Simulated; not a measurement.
**BAs and its competing phases**

Level of theory: DFT PBE, scalar-relativistic, plane waves, PAW. All cells share a 420 eV cutoff and Γ-centred k meshes spaced at most about 0.3 Å⁻¹ (2π included). No spin polarisation.

Formation energies are uncorrected and refer to the elements' standard structures at the same level.

Temperature and zero-point effects are left out. The reference form of As is held partly by dispersion forces, which this level lacks.

The competitors are the elements and 2 reference phases of this chemical system (from databases or known types: B6As, BAs), relaxed at the same level; other known phases may be missing.

The candidate was reached from: 4-connected net, two elements alternating, changed on relaxing.

```cif
data_structure
_symmetry_space_group_name_H-M 'F-43m'
_symmetry_Int_Tables_number 216
_cell_length_a 4.8088
_cell_length_b 4.8088
_cell_length_c 4.8088
_cell_angle_alpha 90.000
_cell_angle_beta 90.000
_cell_angle_gamma 90.000
_cell_volume 111.20
loop_
_atom_site_label
_atom_site_type_symbol
_atom_site_symmetry_multiplicity
_atom_site_Wyckoff_symbol
_atom_site_fract_x
_atom_site_fract_y
_atom_site_fract_z
_atom_site_occupancy
B1 B 4 a 0.00000 0.00000 0.00000 1
As1 As 4 d 0.25000 0.25000 0.75000 1
```

Question: Is it stable, and against what?

Answer: Not stable. Its formation energy is -0.027 eV/atom. The lowest competing mixture at this composition is this:

| phase | space group | source | share of atoms | ΔE_f (eV/atom) |
| --- | --- | --- | --- | --- |
| As | - | element | 0.4167 | -0.0005 |
| B6As | R-3m (No. 166) | Materials Project | 0.5833 | -0.174 |

The lowest database cell of As (-0.0005) lies slightly below the reference, hence the non-zero entry.

The mixture lies at -0.102 eV/atom, and the candidate lies 75 meV/atom above it (74 meV/atom from unrounded values). The same end was reached from a cell as deposited in COD. It is metastable at best. Checks: no imaginary mode on a 4×4×4 q mesh. It has the zinc blende type.
